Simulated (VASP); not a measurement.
## CeO: single point with PBE

Crystal: CeO.

```
Ce O
1.0
     0.00000    2.48314    2.48314
     2.48314    0.00000    2.48314
     2.48314    2.48314    0.00000
Ce O
1 1
Direct
  0.00000 0.00000 0.00000
  0.50000 0.50000 0.50000
```

The cell comes from a database or a generator and needn't be the stable form of this composition.

```
Program             : VASP 6.6.1
Task                : single point
Functional          : PBE
Potentials or basis : VASP PAW PBE potentials, release 64 (Ce, O_s)
Cutoff              : 900 eV
k mesh              : 13 × 13 × 13
Occupations         : gaussian, width 0.02 eV
Spin                : collinear spin, ferromagnetic start
Starting moments    : [1.0, 0.0] μB
```

```yaml
Pressure: 1.9 GPa
Band_gap_on_the_k_mesh: none (metal or under the smearing width)
Net_moment: 0.08 μB per cell
Site_moments: Ce +0.07; O -0.00 μB
Valence_electrons_inside_the_program's_atomic_spheres: Ce 9.83; O 5.91
```

Levels at points of the mesh, in eV from the Fermi level:
Spin up:
| k point | band 7 | band 8 | band 9 | band 10 | band 11 | band 12 |
| --- | --- | --- | --- | --- | --- | --- |
| (0.00, 0.00, 0.00) | -4.79 | -4.79 | -0.26 | 0.82 | 0.82 | 0.82 |
Spin down:
```
           k point  band 7  band 8  band 9  band 10  band 11  band 12
(0.00, 0.00, 0.00)   -4.79   -4.79   -0.21     0.85     0.85     0.85
```

Run time: 2.6 min on 1 thread of AMD EPYC 9R45 96-Core Processor (Zen 5), with other jobs on the host, peak memory 0.34 GiB.

Caveat: the magnetic or orbital state may not be the lowest; spin-orbit coupling is left out, which moves the levels of the heavy elements; without U or exact exchange the f levels are misplaced, which can close gaps and shift moments and volumes. The state reached can hang on the start; a lower one may exist.
